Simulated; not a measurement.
Crystal: TaF3.

```xyz
4
Lattice="3.9012 0.0000 0.0000 0.0000 3.9012 0.0000 0.0000 0.0000 3.9012" Properties=species:S:1:pos:R:3 pbc="T T T"
Ta    0.0000    0.0000    0.0000
F     0.0000    0.0000    1.9506
F     0.0000    1.9506    0.0000
F     1.9506    0.0000    0.0000
```

| Quantity | Value |
| --- | --- |
| Program | unnamed code |
| Task | relaxation of cell and atoms |
| Functional | RPBE |
| Potentials or basis | built-in PAW |
| Cutoff | 420 eV (not typed: the program's choice for these potentials) |
| k mesh | 5 × 5 × 5 |
| Occupations | fermi-dirac, width 0.05 eV |
| Spin | no spin polarisation |

At the start: volume 14.84 Å³/atom.

Task: Where does the relaxation end?

Result: It ends after 10 steps and the volume is 18.01 Å³/atom (+21.3 %); space group Pm-3m (No. 221, to 0.05 Å).

The path:
```tsv
step	energy change (eV)	largest force (eV/Å)	volume (Å³)
1	0.0000	0.0000	59.37
2	-0.8346	0.0000	68.67
3	-0.8466	0.0000	70.02
4	-0.8464	0.0000	70.30
5	-0.9484	0.0000	70.30
6	-0.9567	0.0000	71.64
7	-0.9560	0.0000	71.99
8	-0.9615	0.0000	71.99
9	-0.9614	0.0000	72.04
10	-0.9614	0.0000	72.04
```

Final structure:
```
Ta F
1.0
     4.16085    0.00000    0.00000
     0.00000    4.16085    0.00000
     0.00000    0.00000    4.16085
Ta F
1 3
Cartesian
  0.0000 0.0000 0.0000
  0.0000 0.0000 2.0804
  0.0000 2.0804 0.0000
  2.0804 0.0000 0.0000
```

Caveat: the volume moved by over 15 %; the plane-wave basis is chosen anew once the cell has moved, so the energies of steps on either side of that aren't comparable; the pressure holds a Pulay correction of +0.4 GPa for the finite cutoff; the PAW data sets come from PBE, with cores solved anew for the run's functional, which leaves a small shift of forces and pressure.

Time and hardware: the RPBE cell relaxation behind this (4 atoms in its input) took 6 s (wall time) on 2 threads of Intel Xeon 6975P-C (Granite Rapids), with a peak memory of 0.37 GiB. Command: `dft run input.yaml --threads 2 --pin off --max-ram 5632MiB --backend cpu --events-out ev --progress --plain --runs-dir out`. The host was shared with other jobs. The program was a development build.
